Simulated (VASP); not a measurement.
The system is CuBiSeO.

```
CELL_PARAMETERS angstrom
3.94971 0.00000 0.00000
0.00000 3.94971 0.00000
0.00000 0.00000 9.06751
ATOMIC_POSITIONS crystal
Cu 0.00000 0.00000 0.50000
Cu 0.50000 0.50000 0.50000
Bi 0.00000 0.50000 0.86018
Bi 0.50000 0.00000 0.13982
Se 0.50000 0.00000 0.67282
Se 0.00000 0.50000 0.32718
O 0.50000 0.50000 0.00000
O 0.00000 0.00000 0.00000
```

The cell is a database's computed one.

- Program: VASP 6.6.1
- Task: relaxation of cell and atoms
- Functional: PBEsol
- Potentials or basis: VASP PAW PBE potentials, release 64 (Cu, Bi_d, Se, O)
- Cutoff: 600 eV
- k mesh: 8 × 8 × 4
- Occupations: gaussian, width 0.03 eV
- Spin: no spin polarisation

At the start: pressure -4.1 GPa; volume 17.68 Å³/atom.

Task: Where does the relaxation end?

Result: Over 12 steps the energy falls by 9.8 meV/atom and the volume is 16.90 Å³/atom (-4.4 %); space group P4/nmm (No. 129, to 0.05 Å).

The path:
| step | energy change (eV) | largest force (eV/Å) | pressure (GPa) | volume (Å³) |
| --- | --- | --- | --- | --- |
| 1 | 0.0000 | 0.1702 | -4.06 | 141.46 |
| 2 | -0.0262 | 0.7540 | 3.38 | 132.47 |
| 3 | -0.0693 | 0.3264 | -0.13 | 136.32 |
| 4 | -0.0762 | 0.1220 | -0.13 | 135.74 |
| 5 | -0.0774 | 0.0402 | -0.06 | 135.28 |
| 6 | -0.0775 | 0.0320 | -0.02 | 135.36 |
| 7 | -0.0775 | 0.0324 | -0.02 | 135.38 |
| 8 | -0.0779 | 0.0215 | -0.03 | 135.30 |
| 9 | -0.0783 | 0.0118 | 0.01 | 135.10 |
| 10 | -0.0783 | 0.0112 | 0.02 | 135.12 |
| 11 | -0.0783 | 0.0110 | 0.03 | 135.12 |
| 12 | -0.0783 | 0.0098 | -0.04 | 135.20 |

Final structure:
```
Cu Bi Se O
1.0
     3.89820    0.00000    0.00000
     0.00000    3.89820    0.00000
     0.00000    0.00000    8.89707
Cu Bi Se O
2 2 2 2
Direct
  0.00000 0.00000 0.50000
  0.50000 0.50000 0.50000
  0.00000 0.50000 0.85788
  0.50000 0.00000 0.14212
  0.50000 0.00000 0.67328
  0.00000 0.50000 0.32672
  0.50000 0.50000 0.00000
  0.00000 0.00000 0.00000
```

Caveat: the PAW data sets were made with another functional, which shifts forces and pressure a little.

Run time: the PBEsol cell relaxation behind this (8 atoms in its input) took 12 min of wall time on 2 MPI ranks of Intel Xeon 6975P-C (Granite Rapids). The command was `mpirun -np 2 vasp_std > vasp.out`. The host was shared with other jobs.
